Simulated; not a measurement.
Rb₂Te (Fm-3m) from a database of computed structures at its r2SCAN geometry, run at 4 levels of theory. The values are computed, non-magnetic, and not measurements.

The LDA input:
```yaml
crystal:
  lattice:
    - [0.0, 4.2761460007, 4.2761460007]
    - [4.2761460007, 0.0, 4.2761460007]
    - [4.2761460007, 4.2761460007, 0.0]
  atoms:
    - { symbol: Rb, position: [0.25, 0.25, 0.25] }
    - { symbol: Rb, position: [0.75, 0.75, 0.75] }
    - { symbol: Te, position: [0.0, 0.0, 0.0] }
kpoints:
  mp_grid: { grid: [6, 6, 6] }
  band_path:
    path:
      - [0.0, 0.0, 0.0]
      - [0.5, 0.0, 0.5]
      - [0.625, 0.25, 0.625]
      - [0.375, 0.375, 0.75]
      - [0.5, 0.5, 0.5]
      - [0.5, 0.25, 0.75]
      - [0.0, 0.5, 0.5]
    npoints: 1
hamiltonian:
  xc: lda
scf:
  occupations: { method: fixed }
  n_extra_bands: 4
output:
  forces: true
  stress: true
  eigenvalues: true
```

Main results, then, where recorded, the levels near the gap in eV from the Fermi energy (columns number the bands from 0), one row a point of the path (Γ, X, U, K, L, W, X):
```
Crystal: 3 atoms, lattice volume = 156.382 Å³
Symmetry: 48 space group operations
Space group: Fm-3m (ITA 225)
```
```
Basis set: ecut = 420 eV, 3119 PW (Γ)
k-points: 16 of 216
SCF converged after 7 iterations
Free energy (F): -13171.702835 eV
Fermi energy:    2.515605 eV
--- Stress (GPa, compression-positive) ---
       -1.225827       0.000000       0.000000
        0.000000      -1.225827       0.000000
        0.000000       0.000000      -1.225827
  P = ⅓ Tr σ = -1.2258 GPa (-12.258 kbar)
```
```tsv
band_13	band_14	band_15	band_16	band_17	band_18	band_19
-8.648	-0.207	-0.207	-0.207	1.653	4.251	4.251
-8.406	-0.801	0.000	0.000	2.843	3.773	5.195
-8.408	-0.600	-0.222	-0.020	3.023	4.028	4.977
-8.408	-0.600	-0.222	-0.020	3.023	4.028	4.977
-8.448	-0.622	-0.080	-0.080	3.553	3.943	4.556
-8.404	-0.423	-0.423	-0.010	3.010	4.389	4.389
-8.406	-0.801	0.000	0.000	2.843	3.773	5.195
```

The LDA gap is indirect, 1.65 eV (X to Γ), below the direct gap of 1.86 eV at Γ.

Question: In the first input these blocks are replaced (the band path and keys that only write files left aside):
```yaml
hamiltonian:
  xc: pbe
scf:
  occupations: { method: fixed }
  n_extra_bands: 8
magnetization:
  noncollinear: true
  spin_orbit: true
```
What comes out?

Answer:
```
Basis set: ecut = 420 eV, 3119 PW (Γ)
k-points: 16 of 216
SCF converged after 8 iterations
Free energy (F): -13521.423254 eV
Fermi energy:    2.998495 eV
--- Stress (GPa, compression-positive) ---
        0.214524       0.000000       0.000000
        0.000000       0.214524       0.000000
        0.000000       0.000000       0.214524
  P = ⅓ Tr σ = 0.2145 GPa (2.145 kbar)
```
```tsv
band_26	band_27	band_28	band_29	band_30	band_31	band_32	band_33	band_34	band_35	band_36	band_37	band_38	band_39
-8.698	-8.698	-0.813	-0.813	-0.192	-0.192	-0.192	-0.192	1.729	1.729	4.204	4.204	4.204	4.204
-8.467	-8.467	-1.054	-1.054	-0.297	-0.297	0.000	0.000	2.834	2.834	3.784	3.784	5.183	5.183
-8.469	-8.469	-0.929	-0.929	-0.368	-0.368	-0.089	-0.089	3.015	3.015	4.029	4.029	4.972	4.972
-8.469	-8.469	-0.929	-0.929	-0.368	-0.368	-0.089	-0.089	3.015	3.015	4.029	4.029	4.972	4.972
-8.508	-8.508	-0.927	-0.927	-0.354	-0.354	-0.055	-0.055	3.600	3.600	3.951	3.951	4.498	4.498
-8.465	-8.465	-0.886	-0.886	-0.409	-0.409	-0.103	-0.103	3.002	3.002	4.339	4.339	4.422	4.422
-8.467	-8.467	-1.054	-1.054	-0.297	-0.297	0.000	0.000	2.834	2.834	3.784	3.784	5.183	5.183
```
The PBE+SOC gap is indirect, 1.73 eV (X to Γ), below the direct gap of 1.92 eV at Γ. At this geometry PBE+SOC finds +0.21 GPa, compression counted positive: its own equilibrium volume is larger.

Question: In the first input these blocks are replaced (the band path and keys that only write files left aside):
```yaml
hamiltonian:
  xc: r2scan
```
What comes out?

Answer:
```
Basis set: ecut = 500 eV, 3943 PW (Γ)
k-points: 16 of 216
SCF converged after 6 iterations
Free energy (F): -13554.438574 eV
Fermi energy:    2.575553 eV
--- Stress (GPa, compression-positive) ---
        0.003338       0.000000       0.000000
        0.000000       0.003338       0.000000
        0.000000       0.000000       0.003338
  P = ⅓ Tr σ = 0.0033 GPa (0.033 kbar)
```
```tsv
band_13	band_14	band_15	band_16	band_17	band_18	band_19
-8.780	-0.197	-0.197	-0.197	2.292	4.823	4.823
-8.544	-0.709	0.000	0.000	3.186	4.522	5.910
-8.546	-0.528	-0.193	-0.018	3.378	4.750	5.695
-8.546	-0.528	-0.193	-0.018	3.378	4.750	5.695
-8.588	-0.559	-0.074	-0.074	4.332	4.332	5.077
-8.542	-0.369	-0.369	-0.010	3.364	5.099	5.099
-8.544	-0.709	0.000	0.000	3.186	4.522	5.910
```
r2SCAN gives an indirect gap of 2.29 eV, from X to Γ; the least direct gap is 2.49 eV at Γ. The mean stress is close to zero (0.00 GPa).

HSE06+SOC. Against the first input these blocks differ (the band path and keys that only write files left aside):
```yaml
kpoints:
  mp_grid: { grid: [4, 4, 4] }
hamiltonian:
  xc: hse06
scf:
  occupations: { method: fixed }
  n_extra_bands: 8
magnetization:
  noncollinear: true
  spin_orbit: true
output:
  eigenvalues: true
```

```
Basis set: ecut = 420 eV, 3119 PW (Γ)
k-points: 8 of 64
Exchange kernel: α = 0.2500, screened, ω = 0.2079 Å⁻¹, Wigner–Seitz truncation, v(0) = 1046.6665 eV·Å³, q-mesh 4×4×4
hybrid outer 1: dexx = +4.151e-3 eV, tail = 5.36e-5 eV
hybrid outer 2: dexx = +3.419e-7 eV, tail = 9.18e-9 eV, Δε = 4.05e-3 eV
hybrid SCF converged: 2 outer / 10 inner (+5 warm-up)
Free energy (F): -13523.561765 eV
Fermi energy:    2.477167 eV
```
```tsv
band_26	band_27	band_28	band_29	band_30	band_31	band_32	band_33	band_34	band_35	band_36	band_37	band_38	band_39
-9.476	-9.476	-0.867	-0.867	-0.184	-0.184	-0.184	-0.184	2.455	2.455	5.073	5.073	5.073	5.073
-9.200	-9.200	-1.105	-1.105	-0.313	-0.313	0.000	0.000	3.521	3.521	4.625	4.625	6.158	6.158
-9.203	-9.203	-0.983	-0.983	-0.377	-0.377	-0.089	-0.089	3.718	3.718	4.874	4.874	5.861	5.861
-9.203	-9.203	-0.983	-0.983	-0.377	-0.377	-0.089	-0.089	3.718	3.718	4.874	4.874	5.861	5.861
-9.250	-9.250	-0.982	-0.982	-0.364	-0.364	-0.049	-0.049	4.414	4.414	4.701	4.701	5.313	5.313
-9.198	-9.198	-0.943	-0.943	-0.412	-0.412	-0.106	-0.106	3.706	3.706	5.206	5.206	5.291	5.291
-9.200	-9.200	-1.105	-1.105	-0.313	-0.313	0.000	0.000	3.521	3.521	4.625	4.625	6.158	6.158
```

HSE06+SOC gives an indirect gap of 2.46 eV, from X to Γ; the least direct gap is 2.64 eV at Γ.

The hybrids run on coarser meshes, which limits their stresses and small splittings of levels.

Totals of different functionals, or with and without spin-orbit coupling, can't be compared.

Only the levels marked +SOC include spin-orbit coupling.

The meshes of the hybrids are coarse, so their gaps aren't converged to the digits shown.

Time and hardware: 7 timed runs behind this (inputs of 3 atoms) needed 1.8 s to 8.7 min of wall time each (median 4.8 s), on 2 threads of Arm Neoverse V2. Of these: LDA single point, 1.8 s; PBE band structure, 3.2 s; r2SCAN single point, 4.5 s; PBE relaxation, 4.8 s; r2SCAN relaxation, 12 s. Launch command: `dft run input.yaml --threads 2 --pin off --max-ram 2211MiB --backend cpu --events-out ev --progress --plain --runs-dir out`. This isn't a like-for-like benchmark. The hosts were shared with other jobs. The program was a development build.
